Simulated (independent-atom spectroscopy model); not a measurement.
**Data sheet for NaBiF₆ from an independent-atom model**

Density 4.391 g/cm³ (from a cell in the Crystallography Open Database); formula mass 346 g/mol; mass fractions Na 6.6 %, Bi 60.4 %, F 32.9 %.

**X-ray optical constants.** Calculated from Henke scattering factors for independent atoms, n = 1 − δ + iβ; rough below about 100 eV and near edges. The attenuation length counts photoabsorption alone, and no critical angle is given where β exceeds 0.3 δ.

| hν (eV) | δ | β | attenuation length (μm) | critical angle (°) |
| --- | --- | --- | --- | --- |
| 524.9 | 1.520e-03 | 6.809e-04 | 0.276 | – |
| 873 | 7.239e-04 | 3.451e-04 | 0.328 | – |
| 2984.3 | 7.507e-05 | 2.060e-05 | 1.60 | 0.702 |
| 3520 | 5.768e-05 | 1.324e-05 | 2.12 | 0.615 |
| 5414.7 | 2.600e-05 | 3.251e-06 | 5.61 | 0.413 |
| 6930.3 | 1.593e-05 | 1.355e-06 | 10.5 | 0.323 |
| 8020 | 1.187e-05 | 8.032e-07 | 15.3 | 0.279 |
| 9251.7 | 8.882e-06 | 4.810e-07 | 22.2 | 0.241 |
| 12398.4 | 4.841e-06 | 1.672e-07 | 47.6 | 0.178 |
| 24600 | 1.283e-06 | 5.451e-08 | 73.6 | 0.0918 |

The total electron density is 1.13 per Å³.

**X-ray fluorescence.** Calculated with the Sherman equation for a thick sample under monochromatic light: primary fluorescence only, ideal detector. Only a fixed set of main lines is modelled (Kα, Kβ; from Sc Lℓ, Lη, Lα, Lβ1-4,6,15, Lγ1-3; from Gd Mα and Mβ, which are rough), and Siegbahn partners within 80 eV are merged at their weighted mean. Lines under 1 keV or 0.3 % are left out.

Conditions: 15 keV photons, incidence 45°, take-off 45° from the surface.

```
energy (keV)  assignment  relative intensity  depth (μm)
       2.422    Bi Mα1,2                 2.4         1.9
       2.525       Bi Mβ                0.97         2.1
       9.419       Bi Lℓ                 4.9         9.4
      10.731      Bi Lα2                11.2          11
      10.839      Bi Lα1               100.0          11
      12.480      Bi Lβ6                 1.7          13
      12.976   Bi Lβ2,15                26.4          14
```

The depth is the 1/e sampling depth of each line in this geometry.

**Photoelectron survey.** Simulated survey. Each area is atoms × Dirac-Hartree-Slater cross section × dipole angular factor (unpolarised light) × TPP-2M mean free path, with flat transmission and tabulated elemental binding energies, so there are no chemical shifts. The TPP-2M gap parameter is set to 0, which shortens the paths if the solid is an insulator. At this photon energy non-dipole terms are ignored and TPP-2M is extrapolated. Listed are full shells bound by more than 14 eV, with kinetic energy above 150 eV and area above 1 % of the strongest (a doublet is listed only if both partners pass the cuts on binding and kinetic energy, and then whole if its stronger partner passes 1 %); Auger lines and the 2s levels of N, O and F are left out, and shallow levels are bands in real solids.

Conditions: photon energy 2984.3 eV, 45° between source and analyser.

| binding energy (eV) | assignment | relative intensity |
| --- | --- | --- |
| 23.8 | Bi 5d5/2 | 7.9 |
| 26.9 | Bi 5d3/2 | 5.8 |
| 63.5 | Na 2s | 1.2 |
| 92.6 | Bi 5p3/2 | 7.5 |
| 119.0 | Bi 5p1/2 | 3.5 |
| 157.0 | Bi 4f7/2 | 26.9 |
| 159.3 | Bi 5s | 3.0 |
| 162.3 | Bi 4f5/2 | 21.4 |
| 440.1 | Bi 4d5/2 | 55.5 |
| 464.0 | Bi 4d3/2 | 39.5 |
| 678.8 | Bi 4p3/2 | 31.9 |
| 685.4 | F 1s | 52.2 |
| 805.2 | Bi 4p1/2 | 13.1 |
| 939.0 | Bi 4s | 9.7 |
| 1070.8 | Na 1s | 16.0 |
| 2580.0 | Bi 3d5/2 | 100.0 |
| 2688.0 | Bi 3d3/2 | 59.8 |

**Photon attenuation.** Mixture-rule values, computed from tabulated elemental coefficients (Elam et al. 2002): photoabsorption, coherent and incoherent scattering.

```
hν (keV)  μ/ρ (cm²/g)  half-value layer (mm)  photo (%)  coherent (%)  incoherent (%)
    3.73        954.7                0.00165       99.3           0.6             0.0
       5        487.2                0.00324       98.9           1.1             0.0
    5.61        366.5                0.00431       98.6           1.4             0.0
   8.048        148.7                 0.0106       97.4           2.6             0.0
      40        9.151                  0.173       92.4           6.4             1.3
      80        1.589                  0.993       80.4          12.3             7.4
   122.1        2.154                  0.733       90.4           4.4             5.2
     252       0.4092                   3.86       70.8           6.4            22.9
     356       0.2166                   7.29       55.1           6.3            38.5
     511       0.1293                   12.2       38.3           5.4            56.3
```
